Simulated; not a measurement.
A crystal relaxed with r2SCAN in a PAW code has space group I4/mmm (No. 139) and a = 4.982 Å, c = 15.820 Å.

| atom | site | x | y | z |
| --- | --- | --- | --- | --- |
| Ba | 4e | 0.5000 | 0.5000 | 0.1418 |
| Zr | 2a | 0.0000 | 0.0000 | 0.0000 |
| Xx | 4c | 0.0000 | 0.5000 | 0.0000 |
| Xx | 4e | 0.5000 | 0.5000 | 0.3368 |

With r2SCAN the valence top lies at X and the conduction bottom at Γ, 0.92 eV higher; the smallest vertical gap, at Γ, is 1.09 eV. A second conduction valley, at M, lies only 6 meV higher, so their order isn't settled. With HSE06 the valence top lies at X and the conduction bottom at Γ, 1.37 eV higher; the smallest vertical gap, at Γ, is 1.56 eV. A second conduction valley, at M, lies only 7 meV higher, so their order isn't settled. Meshes: r2SCAN 8×8×8, HSE06 4×4×4.

Task: Which element is Xx?
A. S
B. Te
C. Se
D. O

Result: A. Xx is S: Ba2ZrS4 (I4/mmm) from a database structure. Around Ba lie 9 S at 3.09–3.54 Å; around Zr lie 6 S at 2.49–2.58 Å; around S lie 2 Zr at 2.49 Å and 4 Ba at 3.35 Å; around S lie 1 Zr at 2.58 Å and 5 Ba at 3.09–3.54 Å.

Calculated for a static, non-magnetic cell.

The runs are scalar-relativistic, without spin-orbit coupling.

Timing: 7 timed runs behind this (inputs of 7 atoms) needed 2.6 s to 1.7 min of wall time each (median 7.4 s), on 4 threads of AMD EPYC 9R45 (Zen 5). Of these: r2SCAN single point, 5.4 s; r2SCAN relaxation, 17 s; HSE06 single point, 1.7 min. Each time covers all that its run computed. The hosts were shared, so the times are rough. The program was a development build.
